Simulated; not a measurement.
Mg2C3: do energies and stresses tell the same story?

Theory: DFT PBEsol, scalar-relativistic, plane waves, PAW.

Plane waves to 420 eV, a k mesh through Γ of 8×8×6 on the computed 5-atom cell and Gaussian smearing (0.02 eV); no spin polarisation.

Relaxed cell: C2/m, a = 4.797 Å, b = 4.655 Å, c = 4.978 Å, α = 90.00°, β = 104.03°, γ = 90.00°, 5 atoms in the primitive cell. Whether it is the stable form of this composition wasn't checked.

Energies at zero smearing and pressures from the stress tensor, at volumes with shape and atoms relaxed:
```csv
V (Å³/atom),E − E(first) (meV/atom),P (GPa)
9.491,0.00,18.57
9.814,-31.51,12.78
10.138,-52.22,7.84
10.462,-63.68,3.61
10.785,-67.23,0.00
11.109,-64.02,-3.11
11.432,-55.07,-5.74
11.864,-35.66,-8.63
```

Problem. Check P = −dE/dV between neighbouring volumes, and get the bulk modulus from the pressures alone.

Solution. With 1 eV/Å³ = 160.2 GPa:
```csv
middle V (Å³/atom),−ΔE/ΔV (GPa),mean P (GPa)
9.653,15.605,15.678
9.976,10.253,10.311
10.300,5.675,5.723
10.623,1.760,1.803
10.947,-1.590,-1.553
11.270,-4.435,-4.421
11.648,-7.210,-7.183
```

The two differ by 0.07 GPa at most. The mean of two end pressures misses the average over a step by about ΔV² P″/12, up to 0.08 GPa here; with that taken off 0.03 GPa remains, from the finite cutoff, the mesh or the relaxation's tolerance. Around V = 10.785 Å³/atom, the two neighbours give B = −V ΔP/ΔV = 10.785 × 6.71 / 0.647 = 111.9 GPa, against B0 = 110.9 GPa from the Birch–Murnaghan fit of the energies.

Cost: 9 runs of about 12 core-minutes in all, on Arm Neoverse N1 (shared hosts).